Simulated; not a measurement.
# What moves the pressure of SnP?

```
CELL_PARAMETERS angstrom
-1.91550 1.91550 2.98150
1.91550 -1.91550 2.98150
1.91550 1.91550 -2.98150
ATOMIC_POSITIONS crystal
Sn 0.00000 0.00000 0.00000
P 0.42800 0.42800 0.00000
```

Atom numbers follow the list: Sn1, P2.

The cell is COD entry 4343767, as deposited and not checked against the literature; nothing was relaxed.

The calculation used DFT, PBE, all-electron LAPW, scalar-relativistic.

The runs use a Γ-centred 13×13×13 k mesh, Fermi–Dirac smearing of 0.05 eV, basis error target 0.5 meV/atom, no spin polarisation.

Spin–orbit coupling is off unless a change turns it on.

In this reference run the pressure is 3.2 GPa (positive in compression). Each change below is made alone, on the same k mesh, with fractional coordinates held unless an atom is moved; x, y and z are the Cartesian axes.

Task: Order the changes by the shift of the pressure, most negative first.
A. spin-orbit coupling on
B. volume scaled by 1.02
C. volume scaled by 0.98
D. functional lda
E. functional pbesol

Result: D (-4.8 GPa), E (-3.2 GPa), B (-1.6 GPa), A (-0.1 GPa), C (+1.8 GPa).

Cost: 6 timed runs behind this (inputs of 2 atoms) took 62 s to 7.7 min of wall time each (median 79 s), on one thread of Arm Neoverse V1 or Arm Neoverse V2. Launch command: `dft run input.yaml --threads 1 --pin off --max-ram 2048MiB --backend cpu --events-out ev --progress --plain --runs-dir out`. The hosts were shared, and the program was a development build.
